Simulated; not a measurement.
RuN, space group F-43m, a scan of the Hubbard U

With the DFT code, driven from Python.

Contents of `run.vasp`:
```text
RuN
1.0
   0.00000000    2.28213700    2.28213700
   2.28213700    0.00000000    2.28213700
   2.28213700    2.28213700    0.00000000
Ru N
1 1
Direct
   0.00000000    0.00000000    0.00000000
   0.75000000    0.75000000    0.75000000
```

Run as a notebook:

```python
import dft as az
from ase.io import read
import numpy as np


def count_gap(report):
    # lowest empty less highest filled band, counting bands; zero where they overlap
    return max(report.get('gap_by_band_count_ev') or 0.0, 0.0)
```

```python
atoms = read('run.vasp', format='vasp')
crystal = az.Crystal.from_ase(atoms)
```

```python
crystal.resolved().tree()['lattice']
```

    ((0.0, 2.282137, 2.282137), (2.282137, 0.0, 2.282137), (2.282137, 2.282137, 0.0))

```python
base = crystal.calculation()
base = base.scf(tolerance=1e-09).functional('PBEsol')
base = base.occupations('cold', width=0.15)
base = base.kpoints(13, 13, 13)
base = base.band_table()
rows = []
for u in [1.0, 3.0, 5.0, 7.0]:
    data = base.hubbard('Ru', 'd', u_eff=u).run(threads=1).report
    shell = data['hubbard']['n_scf']
    rows.append((u, count_gap(data), sum(shell) / len(shell), data['n_iterations']))
print('      U_eff eV  gap by band count eV  Ru d occupation (projector)      iterations')
for row in rows:
    print(f'{str(row[0]):>14s}  {row[1]:20.3f}  {row[2]:27.4f}  {row[3]:14d}')
```

    DeckWarning: basis.ecutwfc = 420 eV, auto-derived from the records' recommended cutoffs: set by Ru (normal level)
          U_eff eV  gap by band count eV  Ru d occupation (projector)      iterations
               1.0                 0.000                       6.9487               9
               3.0                 0.000                       6.9713               8
               5.0                 0.000                       6.9798               9
               7.0                 0.000                       6.9806              10

No spin polarisation was allowed. A gap by band count of zero or less means overlapping bands, a metal, and at an odd count of electrons it is no gap at all. A Hubbard U without spin forces both spins into the same orbitals, which can open a gap or pick a state that a spin-polarised run wouldn't. The structure comes from a database of computed cells and needn't be a stable or known phase. Gaps and levels are Kohn-Sham values on a finite set of k-points, without spin-orbit coupling. Warnings are shown shortened and without file and line. Shell occupations and the effect of U depend on the projectors; a run with no .spin step is spin-unpolarised, and each U may end in a state that isn't the lowest. It ran for 17 s on 1 thread of Arm Neoverse V1, with other jobs on the host, peak memory 0.43 GiB.
